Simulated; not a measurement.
# RbNbO3: an axial (c/a) deformation path

The task here is to estimate one member of a computed series from the others.

Computed with an electronic-structure code (DFT PBE, scalar-relativistic, plane waves, PAW, unless a step's input says otherwise).

## The structure to begin with

It takes space group Amm2 (No. 38, orthorhombic). The conventional cell has a = 3.992 Å, b = 5.822 Å, c = 5.864 Å, α = 90.00°, β = 90.00°, γ = 90.00°. Rb (site symmetry mm2) has 11 O at 2.72 to 2.92 Å as nearest neighbours. Nb (site symmetry mm2) has 4 O at 1.83 to 2.02 Å as nearest neighbours. O (site symmetry mm2) has 2 Nb at 2.02 Å and 3 Rb at 2.72 to 2.92 Å as nearest neighbours. Around O (site symmetry m) lie 1 Nb at 1.83 Å.

Coordinates:

```xyz
5
Lattice="3.9915 0.0000 0.0000 0.0000 2.9112 2.9320 0.0000 -2.9112 2.9320" Properties=species:S:1:pos:R:3 pbc="T T T"
Rb    0.0000    0.0000    0.0000
Nb    1.9958    0.0000    3.0528
O     0.0000    0.0000    2.7232
O     1.9958   -1.3758    4.2625
O     1.9958    1.3758    4.2625
```

No relaxation comes first: the listed cell is the starting point.

The first run:

At fixed volume and fractional coordinates, lengths along (0.000, 0.000, 1.000) are scaled against those across it; ρ is that ratio over its starting value.

input.yaml

```yaml
crystal:
  lattice:
    - [4.2137167101, 0.0, 0.0]
    - [0.0, 3.0732055459, 2.6309068563]
    - [0.0, -3.0732055459, 2.6309068563]
  atoms:
    - { symbol: Rb, position: [0.0, 0.0, 0.0] }
    - { symbol: Nb, position: [0.5, 0.5206, 0.5206] }
    - { symbol: O, position: [0.0, 0.4644, 0.4644] }
    - { symbol: O, position: [0.5, 0.4906, 0.9632] }
    - { symbol: O, position: [0.5, 0.9632, 0.4906] }
basis:
  ecutwfc: 420
kpoints:
  mp_grid: { grid: [8, 8, 8] }
hamiltonian:
  xc: pbe
scf:
  occupations: { method: gaussian, width: 0.05 }
output:
  forces: true
  stress: true
  eigenvalues: true
```

Among the steps run: Point ρ = 0.850; Point ρ = 1.200; Point ρ = 0.920; At ρ = 1.100.

One table of the session follows, with a row left open; its other results are not shown here.

It belongs to the step «The scan collected». 

```
    ρ  ΔE (meV/atom)  pressure (GPa)  gap on the mesh (eV)
0.850          157.5             6.8                  2.09
0.920           45.6             5.9                  2.40
1.000            0.0             5.9                  2.45
1.100              ?               ?                     ?
1.200          158.7             8.5                  2.08
```

Q: Estimate the row for ρ = 1.100 from the others.

Worked estimate for «ΔE (meV/atom)». A straight line through the neighbours (1.000, 0.0) and (1.200, 158.7) gives 0.0 + (158.7 − 0.0) × (1.100 − 1.000) / (1.200 − 1.000) = 79.4; a parabola fitted to 3 rows on both sides gives 30.7.

As computed: ΔE (meV/atom): 37.4; pressure (GPa): 6.8; gap on the mesh (eV): 2.42. In «ΔE (meV/atom)» the line misses by +42.0 and the parabola by -6.7.

Cost: 4 of the runs behind this (PBE single point; inputs of 5 atoms) needed 9.1 to 9.4 s of wall time each, on one thread (processor not recorded). The program was a development build.
